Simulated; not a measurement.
**Gradients around a point defect in Bi2Se3 with indium replacing Bi**

Defect: indium replacing Bi, neutral cell, 20 atoms; a supercell of Bi2Se3 (space group R-3m) built from a structure deposited in the COD, with all atoms left at the host's positions.

Space group Cm (No. 8); a = 14.3518, b = 8.2860, c = 9.8405 Å, β = 104.07°.

| site | Wyckoff | site symmetry | x | y | z |
| --- | --- | --- | --- | --- | --- |
| In | 2a | m | 0.2004 | 0.0000 | 0.2024 |
| Bi2 | 4b | 1 | 0.4504 | 0.2500 | 0.2024 |
| Bi4 | 2a | m | 0.7004 | 0.0000 | 0.2024 |
| Bi5 | 2a | m | 0.2996 | 0.0000 | 0.7976 |
| Bi6 | 4b | 1 | 0.5496 | 0.2500 | 0.7976 |
| Bi8 | 2a | m | 0.7996 | 0.0000 | 0.7976 |
| Se9 | 2a | m | 0.0000 | 0.0000 | 0.0000 |
| Se10 | 4b | 1 | 0.2500 | 0.2500 | 0.0000 |
| Se12 | 2a | m | 0.5000 | 0.0000 | 0.0000 |
| Se13 | 2a | m | 0.1058 | 0.0000 | 0.6351 |
| Se14 | 4b | 1 | 0.3558 | 0.2500 | 0.6351 |
| Se16 | 2a | m | 0.6058 | 0.0000 | 0.6351 |
| Se17 | 2a | m | 0.3942 | 0.0000 | 0.3649 |
| Se18 | 4b | 1 | 0.6442 | 0.2500 | 0.3649 |
| Se20 | 2a | m | 0.8942 | 0.0000 | 0.3649 |

One atom of each set is listed; the run and its k-mesh use a cell of 20 atoms with edges of 9.84, 19.68, 19.68 Å.

All values are calculated (DFT, PBE, plane waves and PAW, scalar-relativistic, 420 eV cutoff, Γ-centred 5×3×3 k-points, Fermi–Dirac smearing 0.01 eV), not measured.

C_Q = eQV_zz/h, which is 24.18 MHz for Q = 1 b and V_zz = 10²¹ V/m²; η = (V_xx − V_yy)/V_zz.

Moments used: Q(115In) = 772.0 mb; Q(209Bi) = -516.0 mb. A dash for C_Q marks nuclei without such a moment.

The last gradient column comes from a run on the pure host: its own cell of 5 atoms at the same lattice, PBE, 9×9×9 k-points, atoms as given. Small differences can come from the two k-meshes. The host run has forces up to 0.2 eV/Å, so its positions are off equilibrium and its gradients hang on them.

Task: List the sites by distance from the defect with their parameters.

Result: The run is not spin-polarised.

```csv
site,atoms alike,distance (Å),V_zz (10²¹ V/m²),η,C_Q (MHz),V_zz (η) in the pure host
In,1,0.00,3.31,0.04,61.7,Bi 0.77 (0.00)
Se17,1,2.85,-1.42,0.26,–,-2.18 (0.00)
Se18,2,2.85,-1.80,0.17,–,-2.18 (0.00)
Se9,1,3.07,6.01,0.87,–,7.50 (0.00)
Se10,2,3.07,6.06,0.79,–,7.50 (0.00)
Bi2,2,4.14,1.36,0.43,-17.0,0.77 (0.00)
Bi4,1,4.14,1.60,0.52,-19.9,0.77 (0.00)
Bi5,1,4.54,0.92,0.67,-11.5,0.77 (0.00)
Bi6,2,4.54,1.82,0.60,-22.7,0.77 (0.00)
Bi8,1,6.15,1.52,0.36,-18.9,0.77 (0.00)
Se16,1,6.32,-1.90,0.54,–,-2.18 (0.00)
```

The nearest sites are listed, then the nearest (where missing) and the farthest of each element: 11 of 15 sites, with |V_zz| up to 7.63 on the others.

Against the pure host, among the host's own atoms, the gradient tensor moves most on Se9 at 3.07 Å, by 3.94 along its most changed direction (V_zz from 7.50 to 6.01); on Se16, the farthest listed (6.32 Å), it moves by 0.65. On Bi4 the largest value lies along another axis than in the host, so the two V_zz can't be compared directly.

The impurity has 6 Se at 2.85–3.07 Å.

The defect repeats with the cell of 20 atoms, so it feels its images. Bi2, Bi4, Bi8 and Se16 lie about as near to a second image as to the first, so V_zz and η there (zeros too) aren't those beside a lone defect. The shape of the repeated cell lowers the symmetry of the defect's site from 3m to m, so η and the spread among like neighbours partly reflect the cell. Spin–orbit coupling is left out, which by the program's warning shifts gradients at and beside heavy atoms such as Bi by some per cent, and by up to a factor of two. With a gap of 0.6 eV on this mesh, small gradients can still move by 0.1 × 10²¹ V/m² or more as the k-mesh gets denser. The neighbours have not yet relaxed around the defect (largest force 0.51 eV/Å), and relaxing can change the values around it severalfold. Where η is near 1 the sign of V_zz means little.

Cost: of two timed runs behind this (inputs of 5 to 20 atoms), the shorter took 31 s of wall time and the longer 41 s, on 1 to 4 threads of AMD EPYC 9R45 (Zen 5) or Arm Neoverse V2. Launch command of the longer: `dft run input.yaml --threads 1 --pin off --max-ram 3072MiB --backend cpu --events-out ev --progress --plain --runs-dir out`. The machines were shared, so the times are rough. The program was a development build.
